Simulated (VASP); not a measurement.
The system is Sr4N3.

```xyz
7
Lattice="4.0088 0.0000 0.0000 -0.0644 6.4021 0.0000 -0.3614 -2.7965 5.9653" Properties=species:S:1:pos:R:3 pbc="T T T"
Sr    3.7284    1.7799    2.6079
Sr    1.7347    4.6266    2.4396
Sr    1.7711    0.4620    4.9883
Sr   -0.1730   -2.3680    5.4020
N     1.7045    2.8374    4.3065
N     1.7079    2.1227    1.0732
N    -0.2136   -0.6096    3.5387
```

The cell comes from a database or a generator and needn't be the stable form of this composition.

- Program: VASP 6.6.1
- Task: single point
- Functional: PBE
- Potentials or basis: VASP PAW PBE potentials, release 64 (Sr_sv, N)
- Cutoff: 520 eV
- k mesh: 7 × 5 × 5
- Occupations: fermi-dirac, width 0.05 eV
- Spin: no spin polarisation

On this cell: pressure 1.6 GPa; largest force 0.182 eV/Å; band gap on the k mesh none (metal or under the smearing width).

The same run follows on a disturbed copy (atoms moved at random, drawn with an rms of 0.05 Å):

```xyz
7
Lattice="4.0088 0.0000 0.0000 -0.0644 6.4021 0.0000 -0.3614 -2.7965 5.9653" Properties=species:S:1:pos:R:3 pbc="T T T"
Sr    3.7665    1.7910    2.5711
Sr    1.7560    4.6026    2.4251
Sr    1.7086    0.4874    4.9716
Sr   -0.1787   -2.3567    5.3470
N     1.7510    2.8185    4.3312
N     1.7132    2.1034    1.1093
N    -0.2208   -0.6404    3.5526
```

Problem. What does the disturbed cell give?

Solution. The energy (extrapolated to zero smearing) moves by +7.3 meV/atom; pressure 1.9 GPa; largest force 0.510 eV/Å; band gap on the k mesh none (metal or under the smearing width).

Forces on the atoms (eV/Å):
```
Sr  -0.281 -0.359  0.026
Sr  -0.066  0.175  0.007
Sr   0.198 -0.401  0.061
Sr   0.088 -0.090  0.495
N   -0.084  0.322 -0.087
N    0.132  0.208 -0.241
N    0.013  0.144 -0.262
```

Stress tensor (GPa, compression positive):
```
 0.25  0.03 -0.14
 0.03  1.96 -0.72
-0.14 -0.72  3.57
```

Cost: of two timed runs behind this (PBE single point; inputs of 7 atoms), the shorter took 11 min of wall time and the longer 12 min, on one MPI rank of Intel Xeon Platinum 8488C (Sapphire Rapids). Launch command: `mpirun -np 1 vasp_std > vasp.out`. The hosts were shared with other jobs, which can slow a run.
